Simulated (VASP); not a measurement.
Crystal: BePd.

```
CELL_PARAMETERS angstrom
2.81300 0.00000 0.00000
0.00000 2.81300 0.00000
0.00000 0.00000 2.81300
ATOMIC_POSITIONS crystal
Pd 0.50000 0.50000 0.50000
Be 0.00000 0.00000 0.00000
```

| Item | Value |
| --- | --- |
| Program | VASP 6.6.1 |
| Task | single point |
| Functional | PBE |
| Potentials or basis | VASP PAW PBE potentials, release 64 (Pd, Be) |
| Cutoff | 520 eV |
| k mesh | 9 × 9 × 9 |
| Occupations | fermi-dirac, width 0.05 eV |
| Spin | no spin polarisation |

On this cell: pressure 2.9 GPa; largest force zero by symmetry; band gap on the k mesh none (metal or under the smearing width).

The same run follows on a disturbed copy (atoms moved at random, drawn with an rms of 0.05 Å):

```xyz
2
Lattice="2.8130 0.0000 0.0000 0.0000 2.8130 0.0000 0.0000 0.0000 2.8130" Properties=species:S:1:pos:R:3 pbc="T T T"
Pd    1.4065    1.4170    1.4370
Be    0.0552    0.0291    0.0044
```

Problem. What changes?

Solution. The energy (extrapolated to zero smearing) moves by +4.4 meV/atom; pressure 3.2 GPa; largest force 0.277 eV/Å; band gap on the k mesh none (metal or under the smearing width).

Forces on the atoms (eV/Å):
```
Pd   0.239  0.081 -0.114
Be  -0.239 -0.081  0.114
```

Stress tensor (GPa, compression positive):
```
 3.01  0.12 -0.16
 0.12  3.25 -0.06
-0.16 -0.06  3.22
```

Cost: of two timed runs behind this (PBE single point; inputs of 2 atoms), the shorter needed 5.3 s of wall time and the longer 38 s, on one MPI rank of Intel Xeon Platinum 8559C (Emerald Rapids). Launch command: `mpirun -np 1 vasp_std > vasp.out`. The hosts were shared with other jobs.
